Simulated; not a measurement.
PdSO4 in 6 trial structures

PdSO4 was placed in 6 structures, taken from a database of computed structures, borrowed from other compounds or built from prototypes, and relaxed with PBEsol and then r2SCAN+rVV10 in a PAW code, symmetry kept. Energies are static, from a final single point; gaps are the least over its mesh and special points. Computed values for non-magnetic cells; some structures come from databases, others from prototypes and may be hypothetical.

```tsv
start	ends in	volume (Å³/atom)	energy, r2SCAN+rVV10 (meV/atom)	gap, r2SCAN+rVV10 (eV)	shaken (PBEsol)
WOF4 type (No. 79)	I4	10.57	668	0.59	returns (6 atoms)
AlSbO4 type (No. 65)	Cmmm	9.97	764	metal	falls 613 meV
VBO4 type (No. 82)	I-4	11.96	29	1.46	returns (6 atoms)
NaHoF4 type (No. 123)	P4/mmm	9.91	1352	metal	falls 1097 meV
database cell C2/c (12 atoms)	C2/c	12.78	0	1.44	not tested
InPS4 type (No. 82)	I-4	11.96	29	1.46	returns (6 atoms)
```
Energies count from the lowest cell; the last column tells what a randomly displaced small cell does when relaxed without symmetry, which tests only the distortions that fit it.

Of the symmetric cells the lowest is the one started from database cell C2/c (12 atoms), which ends in C2/c (No. 15), 29 meV an atom below the next (InPS4 type (No. 82)). Other structures, not tried here, could lie lower.

The start from VBO4 type (No. 82) relaxes into the same structure as InPS4 type (No. 82). The falls are PBEsol's, in meV an atom on the shaken cell's own mesh; a cell that falls isn't a minimum, and its place in the table may change once it distorts.

The cells in order of energy (the first three):
- database cell C2/c (12 atoms): C2/c, 12.78 Å³ an atom. Pd is surrounded by 4 O at 2.02–2.03 Å; S is surrounded by 4 O at 1.48–1.49 Å; O is surrounded by 1 S at 1.48 Å and 1 Pd at 2.02 Å; O is surrounded by 1 S at 1.49 Å and 1 Pd at 2.03 Å.
- InPS4 type (No. 82): I-4, 11.96 Å³ an atom. Pd has 4 O at 2.03 Å; S has 4 O at 1.48 Å; O has 1 S at 1.48 Å and 1 Pd at 2.03 Å.
- WOF4 type (No. 79): I4, 10.57 Å³ an atom. Pd is surrounded by 4 O at 2.01 Å; S is surrounded by 4 O at 1.58 Å; O is surrounded by 1 S at 1.58 Å and 1 Pd at 2.01 Å.

The lowest symmetric cell:
```xyz
12
Lattice="4.0003 -2.3754 0.1280 4.0003 2.3754 0.1280 -0.7619 0.0000 8.0443" Properties=species:S:1:pos:R:3 pbc="T T T"
Pd    1.6192   -1.1877    4.0862
Pd    2.0001    1.1877    0.0640
S     3.4289    2.0515    6.1613
S     3.8098   -2.0515    2.1391
O     0.6246    0.5079    6.3099
O     6.2332    0.5079    6.0126
O     6.6141   -0.5079    1.9905
O     1.0055   -0.5079    2.2877
O     3.4967   -1.2022    3.3200
O     4.1229   -1.2022    0.9582
O     3.7420    1.2022    4.9804
O     3.1158    1.2022    7.3422
```

Spin-orbit coupling is left out.

Wall times with 6 to 12 atoms in the input: r2SCAN+rVV10 single point (6 runs), 17 to 36 s each; r2SCAN+rVV10 relaxation (6 runs), 68 s to 6.4 min each; PBEsol relaxation (11 runs), 30 s to 17 min each. They ran on 2 to 4 threads of various Arm Neoverse and Intel Xeon processors. Launch command of the longest: `dft run input.yaml --threads 2 --pin off --max-ram 2211MiB --backend cpu --events-out ev --progress --plain --runs-dir out`. Each time covers all that its run computed. The hosts were shared with other jobs. The program was a development build.
